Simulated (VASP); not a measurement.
Wanted: the native input for a VASP 6.6.1 run.

```
Task                   : single point
Functional             : r2SCAN
Potentials or basis    : VASP PAW PBE potentials, release 64 (W_sv, O)
Cutoff                 : 520 eV
k mesh                 : 10 × 10 × 10
Occupations            : gaussian, width 0.05 eV
Spin                   : no spin polarisation
Dipole correction      : no
Further INCAR settings : ALGO = Normal; EDIFF = 1e-06; NBANDS = 24
```

Crystal: WO3.

```
CELL_PARAMETERS angstrom
3.65590 0.00000 0.00000
0.00000 3.65590 0.00000
0.00000 0.00000 3.65590
ATOMIC_POSITIONS crystal
W 0.00000 0.00000 0.00000
O 0.00000 0.00000 0.50000
O 0.00000 0.50000 0.00000
O 0.50000 0.00000 0.00000
```

The cell comes from a database or a generator and needn't be the stable form of this composition.

The cell isn't the ideal one: functional r2SCAN, strained and moved within the space group.

The input as run:

POSCAR

```
WO3
1.0
    3.6558977244      0.0000000000      0.0000000000
    0.0000000000      3.6558977244      0.0000000000
    0.0000000000      0.0000000000      3.6558977244
W O
1 3
Direct
    0.0000000000      0.0000000000      0.0000000000
    0.0000000000      0.0000000000      0.5000000000
    0.0000000000      0.5000000000      0.0000000000
    0.5000000000      0.0000000000      0.0000000000
```

INCAR.step1

```
SYSTEM = WO3
PREC = Accurate
ENCUT = 520
ISMEAR = 0
SIGMA = 0.05
LREAL = .FALSE.
LASPH = .TRUE.
NELM = 100
NBANDS = 24
GGA = PE
ALGO = Normal
EDIFF = 1E-4
LWAVE = .TRUE.
LCHARG = .FALSE.
```

INCAR.step2

```
SYSTEM = WO3
PREC = Accurate
ENCUT = 520
EDIFF = 1E-6
ISMEAR = 0
SIGMA = 0.05
LREAL = .FALSE.
LASPH = .TRUE.
NELM = 100
ALGO = Normal
ISIF = 2
LWAVE = .FALSE.
LCHARG = .TRUE.
METAGGA = R2SCAN
LMIXTAU = .TRUE.
LELF = .TRUE.
LVHAR = .TRUE.
NBANDS = 24
ISTART = 1
```

KPOINTS

```
regular mesh
0
G
  10 10 10
  0 0 0
```

Potentials or basis: VASP PAW PBE potentials, release 64 (W_sv, O).

Run with:

```console
$ cat potpaw_PBE.64/W_sv/POTCAR potpaw_PBE.64/O/POTCAR > POTCAR
$ cp INCAR.step1 INCAR
$ mpirun -np 1 vasp_std > vasp.out
$ cp INCAR.step2 INCAR
$ mpirun -np 1 vasp_std > vasp.out
```

Results of the run:

- Pressure: 40.8 GPa
- Band gap on the k mesh: 1.12 eV, indirect (least direct gap 2.26 eV)

Caveat: so large a pressure means that the cell lies far from this level's equilibrium, or that cutoff or potentials fall short; the potentials were made for another functional, which shifts forces and pressure; spin-orbit coupling is left out, which moves the levels of the heavy elements.

It took 79 s on 1 thread of Intel(R) Xeon(R) 6975P-C (Granite Rapids), on a shared host, peak memory 0.2 GiB.
